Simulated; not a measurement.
LaSi3Ir:

```xyz
5
Lattice="-2.1390 2.1390 4.9150 2.1390 -2.1390 4.9150 2.1390 2.1390 -4.9150" Properties=species:S:1:pos:R:3 pbc="T T T"
Ir    0.0000    0.0000    6.4416
La    0.0000    0.0000    0.0000
Si    0.0000    0.0000    4.0421
Si    2.1390    0.0000    2.5705
Si    0.0000    2.1390    2.5705
```

```yaml
Program: an electronic-structure code
Task: relaxation of cell and atoms
Functional: PBE
Potentials_or_basis: built-in PAW
Cutoff: "420 eV (not typed: the program's choice for these potentials)"
k_mesh: 7 × 7 × 7
Occupations: fermi-dirac, width 0.05 eV
Spin: no spin polarisation
```

At the start: volume 17.99 Å³/atom.

Task: How do energy, volume and symmetry change on relaxing?

Result: It ends after 6 steps and the volume is 18.28 Å³/atom (+1.6 %); space group I4mm (No. 107, to 0.05 Å).

The path:
```
step  energy change (eV)  largest force (eV/Å)  volume (Å³)
   1              0.0000                0.4203        89.95
   2             -0.0130                0.1982        91.87
   3             -0.0169                0.0394        91.46
   4             -0.0172                0.0214        91.39
   5             -0.0172                0.0039        91.39
   6             -0.0175                0.0039        91.39
```

Final structure:
```yaml
crystal:
  lattice:
    - [-2.14892, 2.14892, 4.94789]
    - [2.14892, -2.14892, 4.94789]
    - [2.14892, 2.14892, -4.94789]
  atoms:
    - { symbol: Ir, position: [0.65396, 0.65396, 0.00000] }
    - { symbol: La, position: [0.99820, 0.99820, 0.00000] }
    - { symbol: Si, position: [0.41215, 0.41215, 0.00000] }
    - { symbol: Si, position: [0.26260, 0.76260, 0.50000] }
    - { symbol: Si, position: [0.76260, 0.26260, 0.50000] }
```

Caveat: the plane-wave basis is chosen anew once the cell has moved, so the energies of steps on either side of that aren't comparable.

Time and hardware: the PBE cell relaxation behind this (5 atoms in its input) took 31 s of wall time on 2 threads of Arm Neoverse V2, with a peak memory of 0.42 GiB. Command: `dft run input.yaml --threads 2 --pin off --max-ram 5632MiB --backend cpu --events-out ev --progress --plain --runs-dir out`. The host was shared, and the program was a development build.
